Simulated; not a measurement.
**TiO: Quadrupolar parameters**

The cell is a Materials Project structure (computed, not necessarily an observed phase), atoms as given.

Space group P-62m (No. 189); a = 4.9891, c = 2.8733 Å, γ = 120.00°.

```
site  Wyckoff  site symmetry       x       y       z
 Ti1       2d           -6..  0.6667  0.3333  0.5000
 Ti3       1a           -62m  0.0000  0.0000  0.0000
   O       3f            m2m  0.6056  0.6056  0.0000
```

One atom of each set is listed.

Computed with an electronic-structure code: DFT, PBE, plane waves and PAW (field gradients read without the response of the frozen cores, which leaves them typically 4 to 6 % off), scalar-relativistic, collinear spin, 420 eV cutoff, Γ-centred 6×6×9 k-points, Fermi–Dirac smearing 0.05 eV. Start moments as typed (μB): 2 on each Ti, none on the rest.

Conventions: |V_zz| ≥ |V_yy| ≥ |V_xx|, η = (V_xx − V_yy)/V_zz, C_Q = eQV_zz/h. ν_Q = 3|C_Q|/[2I(2I − 1)].

⁴⁹Ti: I = 7/2, Q = 247.0 mb; ¹⁷O: I = 5/2, Q = -25.58 mb. Q values from Pyykkö, Mol. Phys. 116, 1328 (2018).

```csv
site,atoms,first shell,C_Q (MHz),η,ν_Q (MHz)
Ti1,2,6 O at 2.10 Å,-8.43,0.00,0.602
Ti3,1,3 O at 1.97 Å; also 3 O at 3.02 Å,11.0,0.00,0.785
O,3,5 Ti at 1.97–2.10 Å,1.20,0.27,0.180
```

An axis of threefold or higher order runs through Ti1 and Ti3, so V_zz lies along it and η is zero. At O V_zz points along its shortest bond, to Ti (within 1°).

With no gap above 0.1 eV, as in a metal, the gradients converge slowly in k; expect changes of a tenth or more on a denser mesh. Semilocal functionals can leave a metal where correlation in the d or f shell opens a gap in the real compound, and that would change the values at and beside Ti. The start moments die out, and the run ends without spin.

Hardware: 1 thread of Intel Xeon Platinum 8175M CPU @ 2.50GHz (Skylake/Cascade Lake) (x86_64; 8 cores open to the job, memory cap 3.0 GiB, no GPU), a shared host with a load of 0.3 a core. Wall time 27 s, CPU time 27 s, peak memory 0.5 GiB.
